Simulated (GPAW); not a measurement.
Here is a GPAW 26.7.0 calculation.

File run.py:

```python
from ase import Atoms
from ase.filters import FrechetCellFilter
from ase.io import write
from ase.optimize import BFGS
from ase.units import GPa
from gpaw import GPAW, PW

atoms = Atoms(['Mo'],
              cell=[[-1.5838089719, 1.5838089719, 1.5838089719],
                    [1.5838089719, -1.5838089719, 1.5838089719],
                    [1.5838089719, 1.5838089719, -1.5838089719]],
              scaled_positions=[[0.0, 0.0, 0.0]],
              pbc=True)

calc = GPAW(mode=PW(600),
            xc='PBE',
            kpts={'size': (12, 12, 12), 'gamma': True},
            occupations={'name': 'fermi-dirac', 'width': 0.05},
            nbands=16,
            convergence={'density': 1e-05, 'forces': 0.0001},
            maxiter=150,
            txt='gpaw.txt')
atoms.calc = calc
opt = BFGS(FrechetCellFilter(atoms, scalar_pressure=30 * GPa), trajectory='relax.traj', logfile='-')
done = opt.run(fmax=0.02, steps=60)
calc.write('gs.gpw')
write('result.traj', atoms)
print('Converged:', done)
print('Cell:', atoms.cell.cellpar().round(4))
print('Volume:', round(atoms.get_volume(), 4))
print(atoms.get_scaled_positions().round(5))
```

Potentials or basis: GPAW PAW data sets (gpaw-data 1.2.1), pw.

Launch:

```bash
$ OMP_NUM_THREADS=1 python run.py
```

Task: What does it give for the space group after relaxing (to 0.05 Å)?

Result: Im-3m (No. 229).

Task: Estimate the relaxed volume.

Result: 14.34 Å³/atom.

Task: Predict the relaxed cell.

Result: a = 2.651 Å, b = 2.651 Å, c = 2.651 Å, α = 109.47°, β = 109.47°, γ = 109.47°.

Step by step:
| step | energy change (eV) | largest force (eV/Å) | pressure (GPa) | volume (Å³) |
| --- | --- | --- | --- | --- |
| 1 | 0.0000 | 0.0000 | -2.22 | 15.89 |
| 2 | 0.2315 | 0.0000 | 43.69 | 13.86 |
| 3 | 0.1135 | 0.0000 | 28.79 | 14.38 |
| 4 | 0.1218 | 0.0000 | 29.97 | 14.34 |

Caveat: the real-space grid changes only in steps as the cell moves.

Timing: the PBE cell relaxation behind this took 28 s (wall time) on one thread of Arm Neoverse V2. The host was shared, so the time is rough.
